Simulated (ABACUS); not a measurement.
Runs of ABACUS 3.10.1 on CaNi2. Symmetry: Fd-3m, No. 227, cubic system. The conventional cell has a = 7.125 Å, b = 7.125 Å, c = 7.125 Å, α = 90.00°, β = 90.00°, γ = 90.00°. Ni (site symmetry -3m) has 6 Ni at 2.52 Å as nearest neighbours. Around Ca (site symmetry -43m) lie 12 Ni at 2.95 Å and 4 Ca at 3.09 Å. The cell is a database's computed one.

| level | U | SCF threshold on the density | max SCF steps | mixing share | symmetry key | threshold to restart the mixing | gap on the mesh (eV) | pressure (GPa) | moment (μB) |
| --- | --- | --- | --- | --- | --- | --- | --- | --- | --- |
| LDA+U | Ni d U = 4 eV | 1e-06 | 120 | 0.2 | -1 | 0.0005 | none | -8.1 | 0.00 |
| LDA | - | 1e-07 | 100 | 0.4 | 0 | - | none | -6.8 | 0.00 |
| LDA+U | Ni d U = 6 eV | 1e-06 | 120 | 0.2 | -1 | 0.0005 | none | -8.8 | 0.00 |
| LDA+U | Ni d U = 2 eV | 1e-06 | 120 | 0.2 | -1 | 0.0005 | none | (a) | 0.00 |

Alike in all rows: task single point; potentials or basis PseudoDojo NC SR 0.4.1 LDA standard, DZP LCAO (the cutoffs set its grid); spin collinear, antiferromagnetic start; cell as given; k mesh 4 × 4 × 4; cutoff (eV) 1361; smearing fermi-dirac 0.05 eV; the mesh is coarse, so values aren't converged.

Task: Estimate the missing entries.

Result: (a) -7.5.

Caveats: all runs use coarse meshes; the atomic orbitals were generated for these runs and aren't a published set; the basis of atomic orbitals isn't converged, which shifts pressures, moduli and gaps; the U is typed as a test and isn't derived for this compound (some runs).

A gap of «none» marks a metal or a gap under the smearing width.

Wall times with 6 atoms in the input: LDA single point, 77 s; LDA+U single point (3 runs), 81 s to 2 min each. They ran on 4 MPI ranks of Intel Xeon 6975P-C (Granite Rapids). This isn't a like-for-like benchmark. The hosts were shared with other jobs.
